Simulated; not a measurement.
EuO: the effect of functional

EuO:

```xyz
2
Lattice="0.0000 2.5372 2.5372 2.5372 0.0000 2.5372 2.5372 2.5372 0.0000" Properties=species:S:1:pos:R:3 pbc="T T T"
Eu    0.0000    0.0000    0.0000
O     2.5372    2.5372    2.5372
```

The cell isn't the ideal one: volume scaled by 0.96.

Alike in all runs:

```yaml
Program: an electronic-structure code
Task: single point
Potentials_or_basis: all-electron LAPW, scalar-relativistic
Cutoff: 299 eV (chosen from the basis error)
Basis_error_allowed: 0.001 eV/atom
k_mesh: 9 × 9 × 9
Occupations: fermi-dirac, width 0.05 eV
Spin: collinear spin, ferromagnetic start
Starting_moments: "[7.0, 0.0] μB"
```

**Question.** One run gave: pressure -6.0 GPa; moment 6.95 μB. Which functional did it use?
A. r2SCAN
B. LDA
C. PBEsol

**Answer.** C.

```csv
functional,pressure (GPa),moment (μB)
LDA,-10.1,6.89
PBEsol,-6.0,6.95
r2SCAN,-1.5,6.98
```

Caveats: an open f shell can end in a state above the lowest; a cell with one magnetic atom can't hold antiferromagnetic order, which such compounds often take.

The runs don't all hold the same shells in valence.

Runs at the PBE level aren't shown here.

Wall-clock times with 2 atoms in the input: LDA single point, 6 s; PBEsol single point, 6.5 s; r2SCAN single point, 11 s. They ran on 2 threads of AMD EPYC 9R45 (Zen 5). The times give a sense of scale, and aren't a controlled comparison. The hosts were shared, and the program was a development build.
